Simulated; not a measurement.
## How NiTe2 stores the work of compression

Method: DFT PBE+D3(BJ), scalar-relativistic, plane waves, PAW. Settings: 420 eV cutoff, 12×12×8 k-mesh, Gaussian smearing of 0.10 eV, no spin polarisation.

Starting point, cell and atoms relaxed:

```
CELL_PARAMETERS angstrom
3.84083 0.00000 0.00000
-1.92042 3.32626 0.00000
0.00000 0.00000 5.11684
ATOMIC_POSITIONS crystal
Ni 0.00000 0.00000 0.00000
Te 0.33333 0.66667 0.25618
Te 0.66667 0.33333 0.74382
```

Cell and atoms were relaxed at each target pressure within the start's symmetry (P-3m1), at zero temperature; other phases can be more stable under pressure. H = E + PV with P the target; E is the free energy at the smearing used, whose derivative the pressure is, per atom and counted from zero pressure. Spin polarisation was left out, and a magnetic state may lie lower. The mesh named is that at zero pressure; some other pressures ran on another.

| P (GPa) | V (Å³/atom) | E − E0 (meV) | H − H0 (meV) |
| --- | --- | --- | --- |
| 0 | 21.790 | 0.0 | 0.0 |
| 1 | 21.478 | 1.0 | 135.0 |
| 4 | 20.730 | 12.3 | 529.8 |
| 12 | 19.305 | 80.8 | 1526.7 |
| 25 | 17.799 | 250.8 | 3028.1 |
| 50 | 16.034 | 651.9 | 5655.8 |
| 90 | 14.360 | 1365.4 | 9431.7 |

Q: Thermodynamics gives dH/dP = V along a relaxed path. Integrate V over P by the trapezoid rule and compare with the computed enthalpies.

A: With 1 eV/Å³ = 160.22 GPa, each step adds the mean volume times ΔP / 160.22:
| P (GPa) | ∫V dP (meV) | H − H0 (meV) | difference (meV) |
| --- | --- | --- | --- |
| 1 | 135.0 | 135.0 | 0.0 |
| 4 | 530.2 | 529.8 | 0.3 |
| 12 | 1529.7 | 1526.7 | 3.0 |
| 25 | 3035.0 | 3028.1 | 6.9 |
| 50 | 5674.6 | 5655.8 | 18.8 |
| 90 | 9468.7 | 9431.7 | 37.0 |

V(P) curves upward, so the trapezoid rule runs high; integrating a smooth curve through the same points puts that excess at about 37.5 meV at 90 GPa, against the 37.0 meV found.

Q: At 90 GPa, how much of the enthalpy change is stored energy and how much is the PV term?

A: E rises by 1365 meV/atom and PV is 90 × 14.360 / 160.22 = 8066 meV/atom, so PV makes 86 % of ΔH. So between rival structures at high pressure a small difference in volume can outweigh the difference in energy: 1 % of this volume is worth 80.7 meV/atom at this pressure.

Q: What bulk modulus do the lowest pressures give, and how is the compression shared among the axes?

A: From the pressures that the runs reached, -1.06 GPa (22.167 Å³) and 1.01 GPa (21.478 Å³), B = −ΔP/Δln V = 2.07 / 0.0316 = 65 GPa, a mean over that range. The linear compressibilities −Δln(length)/ΔP are 3.22 along a, 3.22 along b, 8.85 along c (in TPa⁻¹). With fixed angles they add up to 1/B: 15.29 against 15.29. Softest: c, at 58 % of the volume change per axis.

Run times: 8 of the runs behind this (inputs of 3 atoms) needed 80 s to 2.3 min of wall time each (median 1.7 min), on one thread of Arm Neoverse V1 (where recorded). Of these: PBE+D3(BJ) cell relaxation, 1.8 min. Some hosts were shared, so the times are rough. The program was a development build.
